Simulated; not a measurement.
CrSBr:

```
CELL_PARAMETERS angstrom
3.54046 0.00000 0.00000
0.00000 4.75547 0.00000
0.00000 0.00000 8.39404
ATOMIC_POSITIONS crystal
Br 0.50000 0.50000 0.33404
Br 0.00000 0.00000 0.66596
Cr 0.00000 0.50000 0.12126
Cr 0.50000 0.00000 0.87874
S 0.00000 0.00000 0.07050
S 0.50000 0.50000 0.92950
```

The cell is a database's computed one.

* Program: an electronic-structure code
* Task: relaxation of cell and atoms
* Functional: revPBE
* Potentials or basis: built-in PAW
* Cutoff: 420 eV (not typed: the program's choice for these potentials)
* k mesh: 8 × 6 × 3
* Occupations: fermi-dirac, width 0.05 eV
* Spin: collinear spin, ferromagnetic start
* Starting moments: [0.0, 0.0, 3.0, 3.0, 0.0, 0.0] μB

At the start: volume 23.55 Å³/atom.

**Question.** Where does the relaxation end?

**Answer.** It ends after 18 steps and the volume is 29.89 Å³/atom (+26.9 %); space group Pmmn (No. 59, to 0.05 Å); moment 6.00 μB per cell.

The path:
```csv
step,energy change (eV),largest force (eV/Å),volume (Å³)
1,0.0000,0.1216,141.33
2,-0.0588,0.1453,152.10
3,-0.0818,0.1151,156.66
4,-0.0877,0.0252,159.19
5,-0.0881,0.0031,159.17
6,-0.0881,0.0035,159.62
7,-0.1010,0.0029,159.62
8,-0.1072,0.0126,163.43
9,-0.1112,0.0270,170.09
10,-0.1110,0.0323,171.24
11,-0.1109,0.0071,171.98
12,-0.1111,0.0002,171.49
13,-0.1154,0.0005,171.49
14,-0.1160,0.0060,173.35
15,-0.1161,0.0193,178.87
16,-0.1161,0.0014,179.03
17,-0.1160,0.0004,179.34
18,-0.1176,0.0006,179.34
```

Final structure:
```
Br Cr S
1.0
     3.58319    0.00000    0.00000
     0.00000    4.78241    0.00000
     0.00000    0.00000   10.46534
Br Cr S
2 2 2
Direct
  0.50000 0.50000 0.27187
  0.00000 0.00000 0.72813
  0.00000 0.50000 0.09914
  0.50000 0.00000 0.90086
  0.00000 0.00000 0.05376
  0.50000 0.50000 0.94624
```

Caveat: the volume moved by over 15 %; the plane-wave basis is chosen anew once the cell has moved, so the energies of steps on either side of that aren't comparable; this functional lacks dispersion, which binds the layers, so the pressure and a relaxed spacing across them are unreliable, and here the layers came unbound; only a ferromagnetic start was run, and an antiferromagnetic order may lie lower in energy; the PAW data sets come from PBE, with cores solved anew for the run's functional, which leaves a small shift of forces and pressure.

Timing: the revPBE cell relaxation behind this (6 atoms in its input) took 88 s (wall time) on 2 threads of AMD EPYC 9R45 (Zen 5), with a peak memory of 0.74 GiB. Command: `dft run input.yaml --threads 2 --pin off --max-ram 5632MiB --backend cpu --events-out ev --progress --plain --runs-dir out`. The host was shared, so the time is rough. The program was a development build.
